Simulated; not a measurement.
# LiTiTe2: magnetic states

One table from this session's results is given with a row withheld; the runs are named, their logs left out.

Method: DFT PBEsol, scalar-relativistic, plane waves, PAW.

1 further run of the same task is left out (it didn't finish).

## The starting structure

Symmetry: P-3m1, No. 164, trigonal system. Conventional cell: a = 4.002 Å, b = 4.002 Å, c = 6.879 Å, α = 90.00°, β = 90.00°, γ = 120.00°. Li (site symmetry -3m) is surrounded by 6 Te at 2.93 Å. Around Ti (site symmetry -3m) lie 6 Te at 2.83 Å. Around Te (site symmetry 3m) lie 3 Ti at 2.83 Å and 3 Li at 2.93 Å.

As a file:

```
CELL_PARAMETERS angstrom
4.00215 0.00000 0.00000
-2.00107 3.46596 0.00000
0.00000 0.00000 6.87855
ATOMIC_POSITIONS crystal
Li 0.00000 0.00000 0.50000
Ti 0.00000 0.00000 0.00000
Te 0.33333 0.66667 0.23864
Te 0.66667 0.33333 0.76136
```

The structure comes from the Materials Project (structure only); it is used as listed.

Set-up of the first run:

The input, input.yaml:

```yaml
crystal:
  lattice:
    - [4.0021455302, 0.0, 0.0]
    - [-2.0010727651, 3.4659596988, 0.0]
    - [0.0, 0.0, 6.87854798]
  atoms:
    - { symbol: Li, position: [0.0, 0.0, 0.5] }
    - { symbol: Ti, position: [0.0, 0.0, 0.0], spin: 1.0 }
    - { symbol: Te, position: [0.33333333, 0.66666667, 0.23863635] }
    - { symbol: Te, position: [0.66666667, 0.33333333, 0.76136365] }
basis:
  ecutwfc: 420
kpoints:
  mp_grid: { grid: [6, 6, 4] }
hamiltonian:
  xc: pbesol
scf:
  occupations: { method: gaussian, width: 0.1 }
output:
  forces: true
  stress: true
  eigenvalues: true
  populations: true
magnetization:
  spin_polarized: true
```

Run with:

```sh
$ dft run input.yaml --threads 1 --pin off --max-ram 2560MiB --backend cpu --events-out ev --progress --plain --runs-dir out
```

Among the steps run: Probe: one point at the start; The base run; Magnetic start: no spin polarisation; Magnetic start: ferromagnetic; Magnetic start: large parallel starting moments; Start: antiferromagnetic, doubled cell, propagation vector (0, 0, 1/2); Magnetic start: antiferromagnetic, doubled cell, propagation vector (0, 1/2, 0); Start: small parallel starting moments.

One of the session's tables, all rows but one given; the rest of the session is left out.

It belongs to the step «Which state is lowest». 

```
                                                          start  energy above the lowest (meV/atom)  pressure (GPa)
                                                  ferromagnetic                                0.00            -2.8
                                large parallel starting moments                                0.00            -2.8
                                small parallel starting moments                                0.00            -2.8
antiferromagnetic, doubled cell, propagation vector (0, 0, 1/2)                                   ?               ?
antiferromagnetic, doubled cell, propagation vector (0, 1/2, 0)                                7.03            -3.2
                                                        no spin                                7.60            -3.4
```

Estimate the missing values for antiferromagnetic, doubled cell, propagation vector (0, 0, 1/2).

As computed: energy above the lowest (meV/atom): 0.43; pressure (GPa): -2.8. In the column «energy above the lowest (meV/atom)» it lies between small parallel starting moments (0.00) and antiferromagnetic, doubled cell, propagation vector (0, 1/2, 0) (7.03).

Cost: 8 of the runs behind this (PBEsol single point; inputs of 4 to 8 atoms) took 10 s to 3.2 min of wall time each (median 48 s), on one thread of Arm Neoverse V2. The hosts were shared with other jobs. The program was a development build.
